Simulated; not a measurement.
**Energy ranking of Nb2InC structures**

Computed with an electronic-structure code, DFT PBE, scalar-relativistic, plane waves, PAW. Settings: cutoff 420 eV, Γ-centred meshes no coarser than 0.19 Å⁻¹ for metals and 0.3 Å⁻¹ for insulators (2π included), Gaussian smearing.

Temperature and zero-point effects are left out. Larger cells and other orderings weren't all tried, so the list isn't exhaustive. For metals, differences of a few meV/atom aren't resolved. No run is spin-polarised.

```csv
#,started from,space group,atoms,V (Å³/atom),ΔE (meV/atom),gap on mesh (eV)
1,database cell,P6_3/mmc (No. 194),8,16.0,0,0.00
2,"sites of a reported CaFeO2 cell, changed",P4/mmm (No. 123),4,18.2,2283,0.00
```

The lowest structure: Space group P6_3/mmc (No. 194), hexagonal, a = 3.195 Å, c = 14.474 Å. Nb is coordinated by 3 C at 2.19 Å; In is coordinated by 6 Nb at 3.05 Å and 6 In at 3.20 Å; around C lie 6 Nb at 2.19 Å. Its energy against the elements is -0.45 eV/atom. Formation energies are uncorrected and refer to the lowest elemental structures computed at the same level.

Space group P6_3/mmc (No. 194). a = 3.195 Å, b = 3.195 Å, c = 14.474 Å, α = 90.00°, β = 90.00°, γ = 120.00°
| atom | site | symmetry | x | y | z |
| --- | --- | --- | --- | --- | --- |
| Nb | 4f | 3m. | 0.6667 | 0.3333 | 0.9181 |
| In | 2d | -6m2 | 0.6667 | 0.3333 | 0.2500 |
| C | 2a | -3m. | 0.0000 | 0.0000 | 0.0000 |

The second: Space group P4/mmm (No. 123), tetragonal, a = 5.207 Å, c = 2.685 Å. Nb is coordinated by 2 In at 2.60 Å, 2 Nb at 2.69 Å and 4 C at 2.93 Å; In has 4 Nb at 2.60 Å and 2 In at 2.69 Å; C has 2 C at 2.69 Å and 8 Nb at 2.93 Å.

Run times: 8 of the runs behind this took 2.5 s to 3.6 min of wall time each (median 48 s), on 1 to 4 threads of AMD EPYC 7R43 (Zen 3) or Arm Neoverse N1 (where recorded). Launch command of the longest: `dft run input.yaml --threads 1 --pin off --max-ram 2560MiB --backend cpu --events-out ev --progress --plain --runs-dir out`. Some hosts were shared, so the times are rough. The program was a development build.
